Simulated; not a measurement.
Input deck for the program, then the block of the output on the nuclei.

The start is an entry of the Crystallography Open Database (COD).

```yaml
crystal:
  lattice:
    - [4.7731, -7.1839, 0.0]
    - [4.7731, 7.1839, 0.0]
    - [-0.6189414497, 0.0, 4.9790776497]
  atoms:
    - { symbol: Ta, position: [0.25891, 0.25891, 0.24359] }
    - { symbol: Ta, position: [0.74109, 0.74109, 0.75641] }
    - { symbol: Ta, position: [0.79763, 0.20237, 0.5] }
    - { symbol: Ta, position: [0.20237, 0.79763, 0.5] }
    - { symbol: F, position: [0.3372, 0.3372, 0.606] }
    - { symbol: F, position: [0.6628, 0.6628, 0.394] }
    - { symbol: F, position: [0.1299, 0.1299, 0.936] }
    - { symbol: F, position: [0.8701, 0.8701, 0.064] }
    - { symbol: F, position: [0.8345, 0.4073, 0.372] }
    - { symbol: F, position: [0.5927, 0.1655, 0.628] }
    - { symbol: F, position: [0.1655, 0.5927, 0.628] }
    - { symbol: F, position: [0.4073, 0.8345, 0.372] }
    - { symbol: F, position: [0.0265, 0.2155, 0.3761] }
    - { symbol: F, position: [0.7845, 0.9735, 0.6239] }
    - { symbol: F, position: [0.9735, 0.7845, 0.6239] }
    - { symbol: F, position: [0.2155, 0.0265, 0.3761] }
    - { symbol: F, position: [0.2681, 0.4591, 0.148] }
    - { symbol: F, position: [0.5409, 0.7319, 0.852] }
    - { symbol: F, position: [0.7319, 0.5409, 0.852] }
    - { symbol: F, position: [0.4591, 0.2681, 0.148] }
    - { symbol: F, position: [0.9254, 0.2942, 0.828] }
    - { symbol: F, position: [0.7058, 0.0746, 0.172] }
    - { symbol: F, position: [0.0746, 0.7058, 0.172] }
    - { symbol: F, position: [0.2942, 0.9254, 0.828] }
kpoints:
  mp_grid: { grid: [3, 3, 4] }
scf:
  occupations: { method: fermi_dirac, width: 0.02 }
hamiltonian:
  xc: pbe
  pseudopotentials: { kind: paw }
output:
  forces: true
  stress: true
  populations: true
  efg: { quadrupole_moments_barn: { Ta: 3.17 }, contact_densities: true }
relax:
  f_tol: 0.02
  max_steps: 60
```

```sh
dft run input.yaml --threads 1 --pin off --max-ram 3072MiB --backend cpu --events-out ev --progress --plain --runs-dir out
```

The run relaxes the ions first, and the block belongs to the relaxed positions.

Of the output, the block on the nuclei alone is shown; the set-up, the SCF iterations, energies, forces and stress are cut. One atom of each set with nearly equal values is shown.

```
--- PAW observables at the nuclei: V_zz in 10²¹ V/m², potentials from the cell's mean, atoms counted from 1 ---
  atom   1  Ta V_zz =   -33.510835   η = 0.2759   by run symmetry: allowed   C_q = -2568.6142 MHz
            electrostatic potential = -14479.680281 V   contact ρ = 8154524.619192 e/Å³
  atom   3  Ta V_zz =   -34.288769   η = 0.2048   by run symmetry: allowed   C_q = -2628.2430 MHz
            electrostatic potential = -14479.717325 V   contact ρ = 8154524.982733 e/Å³
  atom   5  F  V_zz =    +4.199405   η = 0.0984   by run symmetry: allowed
            electrostatic potential = -736.174721 V   contact ρ = 3128.742762 e/Å³
  atom   7  F  V_zz =    +4.325618   η = 0.2028   by run symmetry: allowed
            electrostatic potential = -736.196772 V   contact ρ = 3128.896599 e/Å³
  atom   9  F  V_zz =    +4.200454   η = 0.4430   by run symmetry: allowed
            electrostatic potential = -735.632349 V   contact ρ = 3129.173663 e/Å³
  atom  13  F  V_zz =   +11.537360   η = 0.2772   by run symmetry: allowed
            electrostatic potential = -735.269104 V   contact ρ = 3126.583469 e/Å³
  atom  17  F  V_zz =    +4.158776   η = 0.4377   by run symmetry: allowed
            electrostatic potential = -735.599874 V   contact ρ = 3129.248580 e/Å³
  atom  21  F  V_zz =    +3.885541   η = 0.2078   by run symmetry: allowed
            electrostatic potential = -736.243667 V   contact ρ = 3128.860865 e/Å³
```

The relaxation (4 steps) took 2.7 min of wall time (2.7 min of CPU time) and 0.87 GiB at its peak, on 1 thread of Arm Neoverse V1 (aarch64; 8 cores open to the job, memory cap 3.0 GiB, no GPU), a shared host with a load of 0.3 a core.

Without spin–orbit coupling the gradients at and beside Ta can be off by some per cent, at some sites by more. With these PAW files V_zz is typically within 2 to 3 % of all-electron values, but misses above 10 % occur on Ta.
